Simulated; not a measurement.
Write the native input for the program that does the following.

```yaml
Task: single point
Functional: PBE
Potentials_or_basis: all-electron LAPW, scalar-relativistic
Cutoff: 288 eV (chosen from the basis error)
Basis_error_allowed: 0.001 eV/atom
k_mesh: 10 × 10 × 10
Occupations: gaussian, width 0.014 eV
Spin: no spin polarisation
```

Crystal: NbC (Niobocarbide).

```xyz
2
Lattice="0.0000 2.2346 2.2346 2.2346 0.0000 2.2346 2.2346 2.2346 0.0000" Properties=species:S:1:pos:R:3 pbc="T T T"
Nb    0.0000    0.0000    0.0000
C     2.2346    2.2346    2.2346
```

These files were run (other wordings do the same):

input.yaml

```yaml
crystal:
  lattice:
    - [0.0, 2.23455, 2.23455]
    - [2.23455, 0.0, 2.23455]
    - [2.23455, 2.23455, 0.0]
  atoms:
    - { symbol: Nb, position: [0.0, 0.0, 0.0] }
    - { symbol: C, position: [0.5, 0.5, 0.5] }
kpoints:
  mp_grid: { grid: [10, 10, 10] }
scf:
  occupations: { method: gaussian, width: 0.014 }
hamiltonian:
  xc: pbe
  pseudopotentials: { kind: all_electron, lapw: { basis_error: 0.001 } }
output:
  forces: true
  stress: true
  eigenvalues: true
```

Potentials or basis: all-electron LAPW, scalar-relativistic.

The run is started by

```bash
$ dft run input.yaml --threads 1 --pin off --max-ram 3072MiB --backend cpu --events-out ev --progress --plain --runs-dir out
```

It gave:

```yaml
Pressure: 3.1 GPa
Band_gap_on_the_k_mesh: none (metal or under the smearing width)
```

It took 7.2 s on 1 thread of Arm Neoverse V2 (shared host), peak memory 0.28 GiB.
